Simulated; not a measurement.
# SiOs: stationary points along a deformation path

All numbers below come from DFT r2SCAN, scalar-relativistic, plane waves, PAW. Settings: plane waves to 500 eV, k-mesh 18×18×18 (Γ-centred), Gaussian smearing 0.15 eV. Spin–orbit coupling is left out, which can shift energies with elements as heavy as these. No spin polarisation. Energies are free energies at this smearing, counted from the undisturbed cell; pressure is positive in compression.

The undisturbed cell (as given, not relaxed at this level; it stands at -0.6 GPa, and it needn't be the usual structure):

```
Si Os
1.0
     2.93779    0.00000    0.00000
     0.00000    2.93779    0.00000
     0.00000    0.00000    2.93779
Si Os
1 1
Direct
  0.50000 0.50000 0.50000
  0.00000 0.00000 0.00000
```

At fixed volume and fractional coordinates, lengths along (0.000, 0.000, 1.000) are scaled against those across it; ρ is that ratio over its starting value. V = 12.677 Å³/atom. Δσ is the stress along the axis less the mean stress across it (compression positive).

```csv
ρ,ΔE (meV/atom),Δσ (GPa),space group
0.707,1130.7,90.01,P4/mmm
0.780,724.0,85.03,P4/mmm
0.850,342.4,76.17,P4/mmm
1.000,0.0,0.00,Pm-3m
1.200,270.7,-35.52,P4/mmm
1.414,611.0,-51.00,P4/mmm
```

Task: How does the stress give the slope of the energy, and where is the energy stationary?

Result: Along the path d ln(length) is 2/3 d ln ρ on the axis and −1/3 d ln ρ across it, so dE/d ln ρ = −(2/3) V Δσ: the energy falls with ρ where Δσ is positive. Δσ vanishes or changes sign at ρ = 1.000 (Pm-3m), a minimum at 0.0 meV/atom. Pairs of stationary points between two samples would go unseen, and could change a minimum read from distant neighbours into a maximum. At ρ = 1.000 the cell is cubic, where symmetry alone makes the stress isotropic and the slope zero.

In a metal these slopes depend on the k mesh and the smearing.

Cost: 6 of the runs behind this (r2SCAN single point; inputs of 2 atoms) needed 6.2 to 19 s of wall time each (median 16 s), on one thread (processor not recorded). Launch command: `dft run input.yaml --threads 1 --pin off --max-ram 1228MiB --backend cpu --events-out ev --progress --plain --runs-dir out`. The program was a development build.
